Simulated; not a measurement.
EuSbAu, one cell by several methods

```
Eu Sb Au
1.0
     4.66900    0.00000    0.00000
    -2.33450    4.04347    0.00000
     0.00000    0.00000    8.48600
Eu Sb Au
2 2 2
Cartesian
  0.0000 0.0000 0.0000
  0.0000 0.0000 4.2430
  0.0000 2.6956 2.1215
  2.3345 1.3478 6.3645
  0.0000 2.6956 6.3645
  2.3345 1.3478 2.1215
```

Atom numbers follow the list: Eu1, Eu2, Sb3, Sb4, Au5, Au6.

The conventional cell has a = 4.669 Å, b = 4.669 Å, c = 8.486 Å, α = 90.00°, β = 90.00°, γ = 120.00°. Eu (atom 1) is surrounded by 6 Sb at 3.43 Å and 6 Au at 3.43 Å. Sb (atom 3) is surrounded by 3 Au at 2.70 Å. Au (atom 5) is surrounded by 3 Sb at 2.70 Å.

The cell is COD entry 7209387, as deposited and not checked against the literature; nothing was relaxed.

Semilocal functionals without a Hubbard term describe localised f shells poorly; where the shell is localised, the real material differs.

The magnetic state is the one reached from the start moments; no search over orders was made, so it needn't be the ground state.

Spin–orbit coupling is left out, though it moves levels of the heavy atoms by tenths of an eV or more.

All numbers are computed: DFT, PBE, PAW with the program's default frozen-core files, scalar-relativistic; DFT, PBE, all-electron LAPW, scalar-relativistic.

For PAW: a Γ-centred 8×8×4 k mesh, Fermi–Dirac smearing of 0.03 eV, cutoff 420 eV, spin-polarised from start moments Eu1 7, Eu2 7 μB. LAPW targets a basis error of 1 meV/atom. The runs share mesh, smearing and spin set-up. Plane-wave (PAW) pressures include the program's estimate of the Pulay term.

Stress and pressure are positive in compression.

Levels count from the Fermi level.

PAW results:

```json
{"quantity": "pressure (GPa)", "PAW": "1.66"}
{"quantity": "stress xx (GPa)", "PAW": "2.43"}
{"quantity": "stress zz (GPa)", "PAW": "0.13"}
{"quantity": "moment of the cell (μB)", "PAW": "13.988"}
{"quantity": "highest filled spin-up level at M (eV)", "PAW": "-0.139"}
{"quantity": "lowest empty spin-up level at M (eV)", "PAW": "0.015"}
{"quantity": "highest filled spin-up level at Γ (eV)", "PAW": "-0.259"}
{"quantity": "lowest empty spin-up level at Γ (eV)", "PAW": "0.048"}
{"quantity": "highest filled spin-up level at K (eV)", "PAW": "-0.230"}
{"quantity": "lowest empty spin-up level at K (eV)", "PAW": "1.092"}
```

Q: What does all-electron LAPW give for the same quantities?

A: 
```tsv
quantity	LAPW
pressure (GPa)	1.72
stress xx (GPa)	2.49
stress zz (GPa)	0.19
moment of the cell (μB)	13.988
highest filled spin-up level at M (eV)	-0.142
lowest empty spin-up level at M (eV)	0.017
highest filled spin-up level at Γ (eV)	-0.261
lowest empty spin-up level at Γ (eV)	0.043
highest filled spin-up level at K (eV)	-0.233
lowest empty spin-up level at K (eV)	1.096
```

Time and hardware: of two timed runs behind this (inputs of 6 atoms), the shorter took 47 s of wall time and the longer 3.2 min, on 2 threads (processor not recorded). The program was a development build.
